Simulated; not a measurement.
# KHg2 (Imma): electronic heat capacity and spin susceptibility from the density of states

Computed with DFT PBE, scalar-relativistic, plane waves, PAW.

Settings: cutoff 420 eV, Γ-centred mesh 8×8×8 on the computed 6-atom cell, Gaussian smearing of 0.10 eV; no spin polarisation.

Relaxed cell: Imma, a = 5.376 Å, b = 8.175 Å, c = 9.347 Å, α = 90.00°, β = 90.00°, γ = 90.00°, 6 atoms in the primitive cell. Whether it is the stable form of this composition wasn't checked.

The density of states at the Fermi level is 3.476 states/eV in the cell of 6 atoms (2 formula units; both spins, tetrahedra on a 12×12×12 mesh).

What Sommerfeld coefficient and Pauli susceptibility does this give?

Per formula unit N(E_F) = 1.738 states/eV. γ = (π²/3) k_B² N(E_F) N_A = 2.357 mJ/(mol K²) per state/eV, so γ = 4.1 mJ/(mol K²), a mole of formula units. χ_P = μ_B² N(E_F) N_A = 3.23×10⁻⁵ emu/mol per state/eV gives 5.6×10⁻⁵ emu/mol. This is the bare band result: a measured γ of the same phase is as a rule larger by a factor 1 + λ from phonons and spin fluctuations, the spin part of χ is larger by the Stoner factor, and a measured χ also holds orbital and core terms. N(E_F) at one energy is sensitive to the mesh where the density of states has sharp peaks.

Spin-orbit coupling is left out, which matters for the bands of heavy elements.

Cost: 1 run of about 4.6 core-minutes, on Arm Neoverse V2 (shared hosts).